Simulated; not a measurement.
Relax this structure to zero stress and force, keeping its symmetry:

```yaml
crystal:
  lattice:
    - [3.43510, -1.65803, 0.00492]
    - [3.43510, 1.65803, 0.00492]
    - [-3.24362, 0.00000, 5.71758]
  atoms:
    - { symbol: Cu, position: [0.00000, 0.00000, 0.00000] }
    - { symbol: Cl, position: [0.72493, 0.72493, 0.23864] }
    - { symbol: Cl, position: [0.27507, 0.27507, 0.76136] }
```

The calculation used DFT PBE, scalar-relativistic, plane waves, PAW.

Cutoff 420 eV; k points 12×12×6 on the computed 3-atom cell (Γ-centred); Gaussian smearing, width 0.01 eV; collinear spin from starting moments 0.57 0.21 0.21 μB.

Task: What does it relax to?

Result: The volume rises by 6.71 Å³/atom to 28.44 Å³/atom, and the energy falls by 23.6 meV/atom. The cell ends with a moment of 1.00 μB (only this magnetic start was tried). Final structure:
```
CELL_PARAMETERS angstrom
3.91100 -1.66235 -0.04072
3.91100 1.66235 -0.04072
-3.77021 0.00000 6.60058
ATOMIC_POSITIONS crystal
Cu 0.00000 0.00000 0.00000
Cl 0.69954 0.69954 0.20737
Cl 0.30046 0.30046 0.79263
```

The cell holds layers, and where no dispersion correction was added their binding is poorly described.

Timing: the PBE cell relaxation behind this (3 atoms in its input) needed 6.2 min of wall time on one thread (processor not recorded). The program was a development build.
